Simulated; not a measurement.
# NaP₅ — quadrupolar parameters

The cell is a Materials Project structure (computed, not necessarily an observed phase), taken as it stands.

```cif
data_NaP5
_symmetry_space_group_name_H-M 'Pnma'
_symmetry_Int_Tables_number 62
_cell_length_a 10.9935
_cell_length_b 6.5287
_cell_length_c 7.0071
_cell_angle_alpha 90.000
_cell_angle_beta 90.000
_cell_angle_gamma 90.000
loop_
_atom_site_label
_atom_site_type_symbol
_atom_site_symmetry_multiplicity
_atom_site_Wyckoff_symbol
_atom_site_fract_x
_atom_site_fract_y
_atom_site_fract_z
Na Na 4 c 0.4258 0.2500 0.0930
P5 P 8 d 0.0823 0.0127 0.0922
P13 P 4 c 0.1409 0.2500 0.6331
P17 P 4 c 0.3108 0.2500 0.4797
P21 P 4 c 0.6858 0.2500 0.5651
```

One atom of each set is listed.

The numbers come from a DFT calculation (PBE, plane waves and PAW, scalar-relativistic, 420 eV cutoff, Γ-centred 3×5×5 k-points, Fermi–Dirac smearing 0.05 eV).

C_Q = eQV_zz/h, which is 24.18 MHz for Q = 1 b and V_zz = 10²¹ V/m²; η = (V_xx − V_yy)/V_zz. ν_Q = 3|C_Q|/[2I(2I − 1)].

Na-23: I = 3/2, Q = 104.0 mb. Q values from Pyykkö, Mol. Phys. 116, 1328 (2018).

```tsv
site	atoms	first shell	C_Q (MHz)	η	ν_Q (MHz)
Na	4	7 P at 2.85–3.36 Å	-1.69	0.17	0.847
```

P has no stable isotope with a ground-state quadrupole moment in the table, so these sites are left out.

The largest force is 0.4 eV/Å, so the atoms aren't at the calculated equilibrium and relaxing them would move these values.

The run took 88 s of wall time (89 s of CPU time) and 0.98 GiB at its peak, on 1 thread of Arm Neoverse V2 (aarch64; 8 cores open to the job, memory cap 2.5 GiB, no GPU), a shared host with a load of 0.6 a core.
